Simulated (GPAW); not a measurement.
Runs of GPAW 26.7.0 on TbO2. Symmetry: Fm-3m, No. 225, cubic system. Conventional cell: a = 5.220 Å, b = 5.220 Å, c = 5.220 Å, α = 90.00°, β = 90.00°, γ = 90.00°. Tb (site symmetry m-3m) has 8 O at 2.26 Å as nearest neighbours. O (site symmetry -43m) is surrounded by 4 Tb at 2.26 Å. 

| task | level | potentials or basis | cell | k mesh | data set | gap on the mesh (eV) | pressure (GPa) | moment (μB) | V0 of scaled cells (Å³/atom) | B0 (GPa) |
| --- | --- | --- | --- | --- | --- | --- | --- | --- | --- | --- |
| single point | PBE | GPAW PAW data sets (gpaw-data 1.2.1), pw | atoms moved at random, drawn with an rms of 0.05 Å | 9 × 9 × 9 | - | 0.24 | 14.9 | 6.99 | - | - |
| equation of state | PBE+D4 | GPAW PAW data sets (gpaw-data 1.2.1), pw | as given | 6 × 6 × 6 | - | - | - | - | 12.51 | 171 |
| single point | PBE | GPAW PAW data sets (gpaw-data 1.2.1), pw | as given | 9 × 9 × 9 | - | 0.22 | 13.9 | (a) | - | - |
| equation of state | LDA | JTH PAW 2.0, LDA, pw | as given | 6 × 6 × 6 | O jth, Tb jth | - | - | - | (b) | 202 |

Alike in all rows: spin collinear, ferromagnetic start; cutoff (eV) 800; smearing fermi-dirac 0.05 eV.

Fill in the values left out.

(a) 6.98; (b) 12.09.

Caveats: one-centre terms of the f shell are cut off; the magnetic or orbital state may not be the lowest; spin-orbit coupling is left out, which moves the levels of the heavy elements; without U or exact exchange the f levels are misplaced, which can close gaps and shift moments and volumes; an odd mesh through Γ misses points on the zone boundary, where band edges often lie (some runs); the program truncates these outside data sets (some runs).

A k mesh can miss the band edges, and the runs leave out spin-orbit coupling on Tb.

Wall time of the runs with 3 atoms in the input: PBE+D4 equation of state, 6.2 min; LDA equation of state, 7.9 min; PBE single point (2 runs), 89 s to 22 min each. They ran on one thread of various Arm Neoverse and Intel Xeon processors. This isn't a like-for-like benchmark. The hosts were shared with other jobs, which can slow a run.
